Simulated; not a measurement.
HfOs, DFT, LDA, PAW with the program's default frozen-core files, scalar-relativistic, run on 1 thread of Intel(R) Xeon(R) 6975P-C (Granite Rapids) on a shared host.

The cell is COD entry 1523505, as deposited and not checked against the literature; nothing was relaxed.

Command: `dft run input.yaml --threads 1 --pin off --max-ram 2048MiB --backend cpu --events-out ev --progress --plain --runs-dir out`

```yaml
crystal:
  lattice:
    - [3.239, 0.0, 0.0]
    - [0.0, 3.239, 0.0]
    - [0.0, 0.0, 3.239]
  atoms:
    - { symbol: Hf, position: [0.0, 0.0, 0.0] }
    - { symbol: Os, position: [0.5, 0.5, 0.5] }
kpoints:
  mp_grid: { grid: [10, 10, 10] }
  band_path:
    path:
      - [0.0, 0.0, 0.0]
      - [0.0, 0.5, 0.0]
      - [0.5, 0.5, 0.0]
      - [0.0, 0.0, 0.0]
      - [0.5, 0.5, 0.5]
      - [0.0, 0.5, 0.0]
      - [0.5, 0.5, 0.5]
      - [0.5, 0.5, 0.0]
    npoints: 5
scf:
  occupations: { method: fermi_dirac, width: 0.05 }
hamiltonian:
  xc: lda
  pseudopotentials: { kind: paw }
output:
  forces: true
  stress: true
  eigenvalues: true
  efg: { contact_densities: true }
```

Problem. How large is the problem that the program sets up?

Solution. 56 irreducible k-points, 691 plane waves at Γ, 26 bands.

Problem. Estimate the wall time and the peak memory.

Solution. 4.2 s of wall time for 7 SCF iterations, with a peak of 0.48 GiB. Times on shared machines scatter by tens of per cent.

Problem. And the same cell and mesh by full-potential LAPW, asked for forces, stress, eigenvalues and the same band path, on the same hardware?

Solution. 18 s, peak memory 0.48 GiB.
